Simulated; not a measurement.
Relaxing MgTe2

Computed with an electronic-structure code, DFT PBE, scalar-relativistic, plane waves, PAW.

The start is a database structure of MgTe2, space group Pa-3 (No. 205).

The final relaxation ran on this input, with the default PAW datasets:

```yaml
crystal:
  lattice:
    - [7.025, 0.0, 0.0]
    - [0.0, 7.025, 0.0]
    - [0.0, 0.0, 7.025]
  atoms:
    - { symbol: Mg, position: [0.0, 0.0, 0.0] }
    - { symbol: Mg, position: [0.5, 0.0, 0.5] }
    - { symbol: Mg, position: [0.5, 0.5, 0.0] }
    - { symbol: Mg, position: [0.0, 0.5, 0.5] }
    - { symbol: Te, position: [0.389, 0.389, 0.389] }
    - { symbol: Te, position: [0.111, 0.611, 0.889] }
    - { symbol: Te, position: [0.889, 0.111, 0.611] }
    - { symbol: Te, position: [0.611, 0.889, 0.111] }
    - { symbol: Te, position: [0.611, 0.611, 0.611] }
    - { symbol: Te, position: [0.889, 0.389, 0.111] }
    - { symbol: Te, position: [0.111, 0.889, 0.389] }
    - { symbol: Te, position: [0.389, 0.111, 0.889] }
basis:
  ecutwfc: 420
kpoints:
  mp_grid: { grid: [4, 4, 4] }
hamiltonian:
  xc: pbe
scf:
  occupations: { method: gaussian, width: 0.02 }
output:
  forces: true
  stress: true
  eigenvalues: true
relax:
  adjacent_minimum: "off"
  f_tol: 0.01
  max_steps: 80
  cell: { stress_tol: 0.05 }
```

Launched as:

```bash
dft run input.yaml --threads 1 --pin off --max-ram 2560MiB --backend cpu --events-out ev --progress --plain --runs-dir out
```

The run took 35 s on 1 thread of AMD EPYC 9B45 (Zen 5), with other jobs on the host, peak memory 0.77 GiB.

End of the output:

```
SCF converged after 6 iterations
Free energy (F): -63541.852195 eV
Harris-Foulkes:  -63541.852195 eV  (|F-HF|=4.37e-11)
Internal energy: -63541.852195 eV  (E = F + TS)
E sigma→0 (E₀):  -63541.852195 eV
Fermi energy:    8.043965 eV
--- Per-component energies (eV) ---
  E_band       = -3541.147383
  E_kinetic    = 1746.272669
  E_local      = -16702.785135  (includes V_loc(G=0)·N_el)
  E_nonlocal   = -2098.625489
  E_hartree    = 8828.247388
  E_xc         = -1109.400479
  E_vxc        = -981.724291  (∫ρ·V_xc dr)
  E_paw        = -38473.072442  (= ΣΔE_a)
  E_vpaw       = -3160.778674  (= ΣTr[D̂ρ^β])
  E_aug_tail   = -0.001403  (compensation charges beyond the density's cutoff)
  E_ewald      = -15732.487305
  E_smearing   =  0.000000  (= −TS)
  E_closure    =  0.000000  (closes the sum)
  Σ components = -63541.852195   (vs F -63541.852195, Δ=0.00e0)
--- Forces (eV/Å), atoms counted from 1 ---
  atom   1  Mg     0.00000000     0.00000000     0.00000000
  atom   2  Mg     0.00000000     0.00000000     0.00000000
  atom   3  Mg     0.00000000     0.00000000     0.00000000
  atom   4  Mg     0.00000000     0.00000000     0.00000000
  atom   5  Te     0.00585806     0.00585806     0.00585806
  atom   6  Te    -0.00585806    -0.00585806     0.00585806
  atom   7  Te     0.00585806    -0.00585806    -0.00585806
  atom   8  Te    -0.00585806     0.00585806    -0.00585806
  atom   9  Te    -0.00585806    -0.00585806    -0.00585806
  atom  10  Te     0.00585806     0.00585806    -0.00585806
  atom  11  Te    -0.00585806     0.00585806     0.00585806
  atom  12  Te     0.00585806    -0.00585806     0.00585806
  max |Σ_I F_I| component: 5.20e-18 eV/Å
--- Stress (GPa, compression-positive) ---
       -0.017605       0.000000       0.000000
        0.000000      -0.017605       0.000000
        0.000000       0.000000      -0.017605
  P = ⅓ Tr σ = -0.0176 GPa (-0.176 kbar)
--- Relaxed structure (4 steps of the walk, 3 accepted, 1 SCFs on fresh bases) ---
  F+E_penalty+E_count = -63541.85219519 eV   max|allowed force component| = 5.858e-3 eV/Å   (the final SCF, on the basis selected at the relaxed cell)
  cell:  # Å, volume = 359.2516 Å³
    - [7.108854, 0.000000, 0.000000]
    - [0.0, 7.108854, 0.0]
    - [0.000000, 0.0, 7.108854]
  atoms:
    - { symbol: Mg, position: [0.000000, 0.000000, 0.000000] }
    - { symbol: Mg, position: [0.500000, 0.000000, 0.500000] }
    - { symbol: Mg, position: [0.500000, 0.500000, 0.000000] }
    - { symbol: Mg, position: [0.000000, 0.500000, 0.500000] }
    - { symbol: Te, position: [0.386678, 0.386678, 0.386678] }
    - { symbol: Te, position: [0.113322, 0.613322, 0.886678] }
    - { symbol: Te, position: [0.886678, 0.113322, 0.613322] }
    - { symbol: Te, position: [0.613322, 0.886678, 0.113322] }
    - { symbol: Te, position: [0.613322, 0.613322, 0.613322] }
    - { symbol: Te, position: [0.886678, 0.386678, 0.113322] }
    - { symbol: Te, position: [0.113322, 0.886678, 0.386678] }
    - { symbol: Te, position: [0.386678, 0.113322, 0.886678] }
```

Total energies depend on the potentials used, so only differences within one code and one set of settings carry meaning.

The result has space group Pa-3 (No. 205). Mg has 6 Te at 2.98 Å; Te has 1 Te at 2.79 Å and 3 Mg at 2.98 Å.

Against the elements it lies at -0.582 eV/atom. The zero of energy is the elements' standard structures at the same level; no fitted shifts are applied.

Spin–orbit coupling is left out.

A structure relaxed within its symmetry needn't be a true minimum.